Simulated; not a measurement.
NbRu: the effect of target pressure

NbRu:

```
CELL_PARAMETERS angstrom
3.00000 0.00000 0.00000
0.00000 3.00000 0.00000
0.00000 0.00000 3.38000
ATOMIC_POSITIONS crystal
Ru 0.50000 0.50000 0.50000
Nb 0.00000 0.00000 0.00000
```

Alike in all runs:

| Quantity | Value |
| --- | --- |
| Program | unnamed code |
| Task | relaxation of cell and atoms |
| Functional | LDA |
| Potentials or basis | built-in PAW |
| Cutoff | 420 eV (not typed: the program's choice for these potentials) |
| k mesh | 9 × 9 × 8 |
| Occupations | fermi-dirac, width 0.05 eV |
| Spin | no spin polarisation |

Each run relaxes the cell or the atoms first.

```tsv
target pressure	target pressure	relaxed volume (Å³/atom)
0 GPa	-	15.19
2 GPa	2 GPa	15.08
5 GPa	5 GPa	14.92
10 GPa	10 GPa	14.67
20 GPa	20 GPa	?
30 GPa	30 GPa	13.84
```

What does the run with target pressure 20 GPa give?

Relaxed volume 14.23 Å³/atom.

Worked out: In Murnaghan's law V^(-B') rises as a straight line in P. The other rows fit best with B' = 3.8, V0 = 15.19 Å³/atom and B0 = 269 GPa, which gives 14.23 Å³/atom at 20 GPa, against the run's 14.23.

Caveats: the plane-wave basis is chosen anew once the cell has moved, so the energies of steps on either side of that aren't comparable; the PAW data sets come from PBE, with cores solved anew for the run's functional, which leaves a small shift of forces and pressure.

Run times: 6 timed runs behind this (LDA cell relaxation; inputs of 2 atoms) took 6.1 to 7.9 s of wall time each (median 7.5 s), on 2 threads of Arm Neoverse V2. Launch command: `dft run input.yaml --threads 2 --pin off --max-ram 5632MiB --backend cpu --events-out ev --progress --plain --runs-dir out`. The hosts were shared, so the times are rough. The program was a development build.
